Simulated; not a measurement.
# Cr2GeC (P6_3/mmc): band structure with r2SCAN

Aim: the band structure of Cr2GeC with r2SCAN.

Program: an electronic-structure code. These are calculated values, not measurements. Logs are shortened: lines on timing, memory, paths and dates and some standing lists are left out, and cuts for length are marked.

**1. The crystal as given**

It takes space group P6_3/mmc (No. 194, hexagonal). Conventional cell: a = 2.982 Å, b = 2.982 Å, c = 12.217 Å, α = 90.00°, β = 90.00°, γ = 120.00°. Ge (site symmetry -6m2) is surrounded by 6 Cr at 2.62 Å and 6 Ge at 2.98 Å. Around Cr (site symmetry 3m) lie 3 C at 2.03 Å. C (site symmetry -3m) is surrounded by 6 Cr at 2.03 Å.

The cell comes from a database or a generator and needn't be the stable form of this composition.

**2. Band structure, r2SCAN, collinear spin, ferromagnetic start**

input.yaml

```yaml
crystal:
  lattice:
    - [2.9820174295, 0.0, 0.0]
    - [-1.4910087147, 2.5825028484, 0.0]
    - [0.0, 0.0, 12.21742986]
  atoms:
    - { symbol: Ge, position: [0.3333333333, 0.6666666667, 0.75] }
    - { symbol: Ge, position: [0.6666666667, 0.3333333333, 0.25] }
    - { symbol: Cr, position: [0.6666666667, 0.3333333333, 0.91122481], spin: 3.0 }
    - { symbol: Cr, position: [0.3333333333, 0.6666666667, 0.08877519], spin: 3.0 }
    - { symbol: Cr, position: [0.3333333333, 0.6666666667, 0.41122481], spin: 3.0 }
    - { symbol: Cr, position: [0.6666666667, 0.3333333333, 0.58877519], spin: 3.0 }
    - { symbol: C, position: [0.0, 0.0, 0.0] }
    - { symbol: C, position: [0.0, 0.0, 0.5] }
hamiltonian:
  xc: r2scan
  pseudopotentials: { kind: paw }
magnetization:
  spin_polarized: true
kpoints:
  mp_grid: { grid: [10, 10, 3] }
  band_path:
    path:
      - [[0.0, 0.0, 0.0], [0.5, 0.0, 0.0], [0.3333333333, 0.3333333333, 0.0], [0.0, 0.0, 0.0], [0.0, 0.0, 0.5], [0.5, 0.0, 0.5], [0.3333333333, 0.3333333333, 0.5], [0.0, 0.0, 0.5]]
      - [[0.5, 0.0, 0.5], [0.5, 0.0, 0.0]]
      - [[0.3333333333, 0.3333333333, 0.0], [0.3333333333, 0.3333333333, 0.5]]
    npoints: 10
scf:
  occupations: { method: fermi_dirac, width: 0.05 }
  n_extra_bands: 20
output:
  forces: true
  stress: true
  eigenvalues: true
  fatbands: true
  write_density: true
  write_potential: true
  elf: true
  volumetric_format: npy
```

Potentials or basis: built-in PAW.

Started as:

```console
dft run input.yaml --threads 4 --pin off --max-ram 11264MiB --backend cpu --events-out ev --progress --plain --runs-dir out
```

Output:

```text
Warning: RAYON_NUM_THREADS=4 ignored (pool sized by the plan → 4); use --threads N
scf.n_extra_bands = 20 over 46 filled bands (N_el = 92.0): the run solves 66 bands
Engine: dft, x86_64-unknown-linux-gnu
Pseudopotentials: kind: paw
Pseudopotential: Ge, paw, valence charge 14, recommended cutoff 500 eV (meta_gga), Ge.paw
Pseudopotential: Cr, paw, valence charge 14, recommended cutoff 500 eV (meta_gga), Cr.paw
Pseudopotential: C, paw, valence charge 4, recommended cutoff 500 eV (meta_gga), C.paw
Functional definition: r2SCAN
  parameter k0 = 0.174
  parameter k1 = 0.065
  parameter a1 = 4.9479
  exchange = r2scan_x(k0 = k0, k1 = k1, a1 = a1)
  correlation = r2scan_c
Crystal: 8 atoms, lattice volume = 94.087 Å³
Basis set: ecut = 500 eV, 2457 PW (Γ), exchange–correlation on 96×96×360 points (64 copies of the dense FFT grid, shifted against one another)
Bands: 66, of which v1, the nominal top of the filled ones, is band 46 counted from 1 (45 counted from 0)
Symmetry: 24 space group operations
Space group: P63/mmc (ITA 194), of the structure as read, at distance tolerance 4.5e-5 Å
Magnetic group: BNS 194.263 (UNI 1493), of the structure as read, at distance tolerance 4.5e-5 Å
k-points: 28 of 300
Non-local potential: Ge, projectors of the file, l = 0: 2, l = 1: 2, l = 2: 3, l = 3: 1
Non-local potential: Cr, projectors of the file, l = 0: 3, l = 1: 2, l = 2: 3, l = 3: 1
Non-local potential: C, projectors of the file, l = 0: 2, l = 1: 2, l = 2: 1
PAW form: soft (Blöchl's): semilocal exchange-correlation on the pseudo side does not see the compensation charge
PAW frozen core: Ge, regenerated for the run's functional (the file was generated under x = pbe(κ = 0.804, μ = 0.2195149727645171), c = pbe(β = 0.06672455060314922))
PAW frozen core: Cr, regenerated for the run's functional (the file was generated under x = pbe(κ = 0.804, μ = 0.2195149727645171), c = pbe(β = 0.06672455060314922))
PAW frozen core: C, regenerated for the run's functional (the file was generated under x = pbe(κ = 0.804, μ = 0.2195149727645171), c = pbe(β = 0.06672455060314922))
PAW one-centre angular grid: Ge, 590 points (default); XC on 160 Gauss nodes
PAW one-centre angular grid: Cr, 590 points (default); XC on 160 Gauss nodes
PAW one-centre angular grid: C, 302 points (default); XC on 239 of its mesh's 2573 points in the sphere
Initial density: superposition of atomic densities (chi_scale 0.1, normalization cell, long waves kept (reshape's long-wave potential 0.21 eV rms))
Starting moments: Σ|m| = 12 μB on 4 of 8 sites
Initial wavefunctions: pseudopotential atomic-orbital guess
Functional: x = r2scan, c = r2scan; τ floored in thin density (d = 2e-4 eV/Å³)
SCF iter   1: F=—  HF=-22646.736079 eV  |F-HF|=—  |Δ(HF+E_count)|=         —  Δρ=1.06e-1 (↑1.06e-1 ↓7.24e-2)  dr2=3.06e1  dr2_τ=4.11e-1  dr2_m=9.78e-1  M=8.481 μB ∫|m|=9.512 μB  β_m=1.00  ethr=3.10e-3  ⟨swp⟩=5.5  Hψ=11774  notcnv=0  defer=21
Mixer restart at iter 1: flushing history
[... 29 lines left out ...]
spin=Collinear: Kerker preconditioning applied to the charge; magnetization (m = ρ↑ − ρ↓) channel mixes plain (no charge-response kernel on spin).
SCF iter   2: F=—  HF=-22640.722690 eV  |F-HF|=—  |Δ(HF+E_count)|=   5.59e-1  Δρ=5.91e-2 (↑5.91e-2 ↓1.35e-2)  dr2=7.26e0  dr2_τ=4.52e-2  dr2_m=5.70e-1  M=6.569 μB ∫|m|=7.928 μB  ethr=1.09e-6  ⟨swp⟩=1.0  Hψ=18814  notcnv=0
SCF iter   3: F=—  HF=-22640.147801 eV  |F-HF|=—  |Δ(HF+E_count)|=   5.75e-1  Δρ=3.64e-3 (↑3.34e-3 ↓3.64e-3)  dr2=1.61e-2  dr2_τ=5.87e-4  dr2_m=7.29e-3  M=8.585 μB ∫|m|=10.604 μB  ethr=7.02e-6  ⟨swp⟩=1.0  Hψ=11282  notcnv=0
SCF iter   4: F=—  HF=-22640.163842 eV  |F-HF|=—  |Δ(HF+E_count)|=   1.60e-2  Δρ=1.13e-4 (↑1.13e-4 ↓5.73e-5)  dr2=4.90e-5  dr2_τ=3.42e-7  dr2_m=3.06e-6  M=8.636 μB ∫|m|=10.444 μB  ethr=1.14e-6  ⟨swp⟩=1.0  Hψ=8975  notcnv=0
an SCF towards the filling of the open d shells in which the orbitals that avoid the neighbouring atoms hold both spins ahead of the others, with the run's symmetry operations kept, reached no lower state that the run goes on to. This is no proof of a minimum
WARN: an SCF from antiferromagnetic starting moments (0.00, 0.00, 3.00, -3.00, -3.00, 3.00, 0.00, 0.00 Bohr magnetons, atom by atom) was not made, by what the run has read of turns of its moments that order reads lower: the deck asks for what bars it, or types moments that do (magnetization.spin_polarized, in the input reference, names some of the keys), or the run goes by scf.lower_state_search: light, the default, which as a rule tries one only behind a close that has lost an order of both signs, or on which an open d or half-filled 4f shell of a PAW file has lost a moment that was set nearer to Hund's than to what is left; or, under a Hubbard U, one that names an f shell that the input leaves bare beside given moments, or a larger moment for a shell of low spin that is given one. standard, with a start from the atoms, tries one behind each close (in a relaxation, ahead of its steps or at their end). To set out from that order, type those moments (crystal.atoms[].spin; where shells were raised to Hund's moment, beside crystal.symmetry.detect: false) under scf.lower_state_search: light. The bands of the close that named these starting moments, or of the one ahead of a search that led to it (under cold or Methfessel-Paxton smearing those of the Gaussian ahead of it) read a cost of -351.84 meV for the turn to them, carried on from a small turn (-351.84 by the pairs of d shells alone)
this state was not tested for a lower state beside it, because the mixer in use, unlike msr1, does not test its closes by its own steps (another_mixer; see scf.mixing.algorithm and scf.lower_state_search)
NSCF: frozen V_eff on 93 k-points
SCF converged after 20 iterations
Magnetization: 8.6362 μB (50.3181 up, 41.6819 down)
Absolute magnetization: 10.4380 μB (∫|ρ↑−ρ↓|, with the PAW one-centre terms)
Spin contamination: 0.3813 ħ² per cell (⟨S²⟩ above its minimum at these occupations)
Per-site moments (μB) at R_I (Å): [(-0.10556641418867661, 1.0791483110857418), (-0.10556641418867752, 1.079148311085742), (2.004407044322777, 0.8393650217497284), (2.004407044322777, 0.8393650217497284), (2.004407044322776, 0.8393650217497284), (2.0044070443227753, 0.8393650217497284), (-0.24722867638758037, 0.8393650217497284), (-0.24722867638758075, 0.8393650217497284)]
Free energy (F): -22640.163840 eV
Harris-Foulkes:  -22640.163841 eV  (|F-HF|=1.71e-8)
Internal energy: -22640.125505 eV  (E = F + TS)
E sigma→0 (E₀):  -22640.144673 eV
Entropy (-TS):   -0.038336 eV (-4.792 meV/atom)
Fermi energy:    15.779073 eV
--- Per-component energies (eV) ---
  E_band       = -900.440479
  E_kinetic    = 1778.263891
  E_local      = -9504.774928  (includes V_loc(G=0)·N_el)
  E_nonlocal   = 1218.547247
  E_hartree    = 4136.869898
  E_xc         = -784.682424
  E_vxc        = -1068.636378  (∫ρ·V_xc dr)
  E_paw        = -9087.235017  (= ΣΔE_a)
  E_vpaw       = -1662.458042  (= ΣTr[D̂ρ^β])
  E_aug_tail   = 0.000960  (compensation charges beyond the density's cutoff)
  E_vtau       = 64.893093  (kinetic-family band-sum trace: ∫τ·v_τ [+ j·A + Jᵃ·Aᵃ] dr)
  E_ewald      = -10393.804743
  E_core_change = -3.310388  (= ΣΔE_core)
  E_smearing   = -0.038336  (= −TS)
  E_closure    = 0.000000  (closes the sum)
  Σ components = -22640.163840   (vs F -22640.163840, Δ=0.00e0)
--- Forces (eV/Å), atoms counted from 1 ---
  atom   1  Ge    -0.00000000     0.00000000    -0.00000000
  atom   2  Ge     0.00000000    -0.00000000     0.00000000
  atom   3  Cr     0.00000000    -0.00000000     0.08529664
  atom   4  Cr    -0.00000000     0.00000000    -0.08529664
  atom   5  Cr    -0.00000000     0.00000000     0.08529664
  atom   6  Cr     0.00000000     0.00000000    -0.08529664
  atom   7  C      0.00000000     0.00000000     0.00000000
  atom   8  C      0.00000000     0.00000000    -0.00000000
  max |Σ_I F_I| component: 7.40e-17 eV/Å
--- Stress (GPa, compression-positive) ---
       -0.482841      -0.000000       0.000000
        0.000000      -0.482841      -0.000000
        0.000000      -0.000000      -0.213792
  P = ⅓ Tr σ = -0.3932 GPa (-3.932 kbar)
--- Band table (eV; the first three rows and the last of 56) ---
  k-point 0 ↑: bands = ["-59.9907", "-59.9906", "-59.9545", "-59.9544", "-30.3069", "-30.3034", "-30.1005", "-30.0969", "-30.0615", "-30.0615", "-30.0614", "-30.0614", "-30.0277", "-30.0277", "-30.0276", "-30.0276", "-9.6717", "-9.6717", "-9.6717", "-9.6717", "-9.5381", "-9.5379", "-9.5244", "-9.5244", "-9.5243", "-9.5243", "1.7809", "2.3426", "3.1180", "4.1838", "8.2130", "9.6481", "11.5708", "11.5891", "11.5891", "11.6315", "11.6315", "12.6306", "13.6866", "13.6866", "13.7029", "13.7158", "13.7158", "13.8781", "14.6244", "14.6244", "14.7735", "14.7735", "15.1127", "15.1127", "15.1744", "15.1744", "17.6170", "18.5491", "20.4186", "20.4186", "20.7668", "20.7668", "21.8295", "23.9716", "24.0097", "24.0097", "24.3575", "24.3575", "25.2609", "26.6068"]
  k-point 1 ↑: bands = ["-59.9907", "-59.9906", "-59.9545", "-59.9545", "-30.3060", "-30.3043", "-30.0996", "-30.0978", "-30.0614", "-30.0614", "-30.0614", "-30.0614", "-30.0277", "-30.0277", "-30.0276", "-30.0276", "-9.6717", "-9.6717", "-9.6717", "-9.6717", "-9.5380", "-9.5380", "-9.5243", "-9.5243", "-9.5243", "-9.5243", "1.8744", "2.1278", "3.4410", "3.9433", "8.5317", "9.2195", "11.5995", "11.5995", "11.6207", "11.6207", "11.9157", "12.4163", "13.6938", "13.6938", "13.7085", "13.7085", "13.7591", "13.8439", "14.6598", "14.6598", "14.7340", "14.7340", "15.1302", "15.1302", "15.1606", "15.1606", "17.8037", "18.2566", "20.5010", "20.5010", "20.6746", "20.6746", "22.3070", "23.2862", "24.1027", "24.1027", "24.2761", "24.2761", "25.8175", "26.4195"]
  k-point 2 ↑: bands = ["-59.9882", "-59.9881", "-59.9535", "-59.9534", "-30.3019", "-30.2986", "-30.1116", "-30.1087", "-30.0685", "-30.0678", "-30.0674", "-30.0673", "-30.0410", "-30.0408", "-30.0292", "-30.0291", "-9.6734", "-9.6734", "-9.6624", "-9.6624", "-9.5324", "-9.5323", "-9.5297", "-9.5297", "-9.5256", "-9.5256", "1.9848", "2.5006", "3.3402", "4.3130", "8.4525", "9.8266", "10.9168", "11.3857", "11.6293", "11.6660", "12.1397", "12.5893", "13.5281", "13.6023", "13.6476", "13.7631", "13.8091", "13.9334", "14.3457", "14.5554", "14.6711", "14.7278", "15.1777", "15.2314", "15.2541", "15.3774", "17.7022", "18.7794", "19.9390", "20.3113", "20.4181", "20.6774", "22.0348", "22.3298", "22.7456", "23.3409", "23.8060", "24.2742", "25.7842", "27.1183"]
  k-point 27 ↓: bands = ["-56.8270", "-56.8269", "-56.8219", "-56.8218", "-27.1749", "-27.1737", "-27.1502", "-27.1489", "-27.0575", "-27.0574", "-26.9738", "-26.9734", "-26.9559", "-26.9553", "-26.9440", "-26.9438", "-9.6640", "-9.6640", "-9.6341", "-9.6341", "-9.5824", "-9.5824", "-9.5716", "-9.5716", "-9.5079", "-9.5079", "4.1615", "4.1632", "8.1152", "8.1257", "10.2971", "10.3258", "10.8346", "10.9580", "11.2450", "11.3980", "12.1661", "12.2798", "12.6940", "12.9875", "13.1969", "13.2618", "15.8359", "16.3713", "16.8429", "17.0849", "18.0307", "18.0809", "18.2986", "18.4827", "18.4931", "18.9544", "19.0460", "19.1219", "19.8920", "20.0531", "20.0939", "20.3066", "20.6524", "20.8025", "21.6554", "21.8767", "22.8290", "23.4752", "25.0011", "25.5055"]
```

Run time: 4.2 min. Hardware: 4 threads of Intel Xeon at 2.50GHz (Skylake/Cascade Lake), shared host; peak memory 1.7 GiB.

Results:

```
Free energy            : -22640.1638 eV
Pressure               : -0.4 GPa
Largest force          : 0.085 eV/Å
Band gap on the k mesh : none (metal or under the smearing width)
Net moment             : 8.64 μB per cell
Absolute moment        : 10.44 μB per cell
Site moments           : Ge -0.11; Cr +2.00; C -0.25 μB
```

Forces in eV/Å, atoms in the order of the input:
```
Ge   0.000  0.000  0.000
Ge   0.000  0.000  0.000
Cr   0.000  0.000  0.085
Cr   0.000  0.000 -0.085
Cr   0.000  0.000  0.085
Cr   0.000  0.000 -0.085
C    0.000  0.000  0.000
C    0.000  0.000  0.000
```

Levels at the corners of the path, in eV from the Fermi level:
Spin up:
| point | band 46 | band 47 | band 48 | band 49 | band 50 | band 51 | band 52 | band 53 | band 54 | band 55 |
| --- | --- | --- | --- | --- | --- | --- | --- | --- | --- | --- |
| Γ | -1.15 | -1.01 | -1.01 | -0.67 | -0.67 | -0.60 | -0.60 | 1.84 | 2.77 | 4.64 |
| M | -0.56 | -0.55 | -0.50 | -0.12 | -0.12 | -0.04 | 0.40 | 1.05 | 1.26 | 1.54 |
| K | -0.95 | -0.80 | -0.80 | -0.21 | 0.12 | 0.12 | 0.20 | 0.20 | 0.93 | 1.52 |
| Γ | -1.15 | -1.01 | -1.01 | -0.67 | -0.67 | -0.60 | -0.60 | 1.84 | 2.77 | 4.64 |
| A | -1.08 | -1.08 | -1.08 | -0.63 | -0.63 | -0.63 | -0.63 | 2.23 | 2.23 | 4.81 |
| L | -0.73 | -0.51 | -0.51 | -0.12 | -0.12 | 0.23 | 0.23 | 1.10 | 1.10 | 1.81 |
| H | -1.09 | -0.62 | -0.62 | -0.08 | -0.08 | 0.35 | 0.35 | 0.36 | 0.36 | 1.92 |
| A | -1.08 | -1.08 | -1.08 | -0.63 | -0.63 | -0.63 | -0.63 | 2.23 | 2.23 | 4.81 |
| L | -0.73 | -0.51 | -0.51 | -0.12 | -0.12 | 0.23 | 0.23 | 1.10 | 1.10 | 1.81 |
| M | -0.56 | -0.55 | -0.50 | -0.12 | -0.12 | -0.04 | 0.40 | 1.05 | 1.26 | 1.54 |
| K | -0.95 | -0.80 | -0.80 | -0.21 | 0.12 | 0.12 | 0.20 | 0.20 | 0.93 | 1.52 |
| H | -1.09 | -0.62 | -0.62 | -0.08 | -0.08 | 0.35 | 0.35 | 0.36 | 0.36 | 1.92 |
Spin down:
```csv
point,band 40,band 41,band 42,band 43,band 44,band 45
Γ,0.85,0.85,0.92,0.92,0.94,1.13
M,-2.50,-1.39,-1.17,0.94,1.93,1.96
K,-2.78,-2.54,-2.54,-0.18,0.94,1.32
Γ,0.85,0.85,0.92,0.92,0.94,1.13
A,0.73,0.89,0.89,0.89,0.89,1.24
L,-2.67,-1.27,-1.27,1.24,1.24,2.14
H,-3.20,-2.54,-2.54,0.33,0.33,1.25
A,0.73,0.89,0.89,0.89,0.89,1.24
L,-2.67,-1.27,-1.27,1.24,1.24,2.14
M,-2.50,-1.39,-1.17,0.94,1.93,1.96
K,-2.78,-2.54,-2.54,-0.18,0.94,1.32
H,-3.20,-2.54,-2.54,0.33,0.33,1.25
```

Caveat: the magnetic or orbital state may not be the lowest; the PAW data sets come from PBE, with cores solved anew for the run's functional, which leaves a small shift of forces and pressure.
